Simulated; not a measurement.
**CuSe$_{2}$ under several functionals and dispersion corrections (calculated)**

Starting cell:

```
CELL_PARAMETERS angstrom
4.99572 0.00000 0.00000
0.00000 6.17279 0.00000
0.00000 0.00000 3.78094
ATOMIC_POSITIONS crystal
Cu 0.00000 0.00000 0.00000
Cu 0.50000 0.50000 0.50000
Se 0.18961 0.38449 0.00000
Se 0.81039 0.61551 0.00000
Se 0.68961 0.11551 0.50000
Se 0.31039 0.88449 0.50000
```

Plane waves and PAW, scalar-relativistic (no spin–orbit coupling), 6×4×6 k-mesh. Spin-polarised, with starting moments of only 0.05 μB, left from an earlier run whose moments had collapsed. In the setting of the table the starting cell (space group Pnnm) has 4.996 × 6.173 × 3.781 Å. Each functional was followed to zero pressure with shape and atoms relaxed, then fitted over four more volumes within ±4 % of it.

(1) What cell, stiffness and gap does each give?

Results:

(1) 
```tsv
functional	V0 (Å³/atom)	cell	B0 (GPa)	B′ from the pressures	gap on the mesh	largest moment in an atom's sphere (μB)	cutoff (eV)
PBE + D3(BJ)	19.03	4.969 × 6.150 × 3.736 Å	76	5.1	zero (metallic on this mesh)	none	420
revPBE + D4	18.73	4.961 × 6.127 × 3.697 Å	80	5.0	zero (metallic on this mesh)	none	420
LDA	18.26	4.903 × 6.060 × 3.690 Å	89	4.8	zero (metallic on this mesh)	none	420
```

The volumes span 4.2 %, from LDA to PBE + D3(BJ), and the stiffness falls as the cell grows. All end without moments, so cell, stiffness and gap are those of the non-magnetic state; with so small a start a magnetic state isn't ruled out.

Points behind the fit for LDA:

| V (Å³/atom) | E − Emin (meV/atom) | P (GPa) |
| --- | --- | --- |
| 17.545 | 8.42 | 3.91 |
| 17.910 | 1.94 | 1.81 |
| 18.276 | 0.00 | -0.05 |
| 18.641 | 2.09 | -1.73 |
| 19.007 | 7.76 | -3.20 |

Run times: 20 of the runs behind this (inputs of 6 atoms) took 20 to 49 s of wall time each (median 44 s), on 4 threads of Arm Neoverse V2. For example: PBE single point, 22 s; LDA fixed-volume relaxation (6 runs), 33 to 44 s each; PBE fixed-volume relaxation, 41 s. Launch command: `dft run input.yaml --threads 4 --pin off --max-ram 8192MiB --backend cpu --events-out ev --progress --plain --runs-dir out`. This isn't a like-for-like benchmark. The hosts were shared with other jobs. The program was a development build.
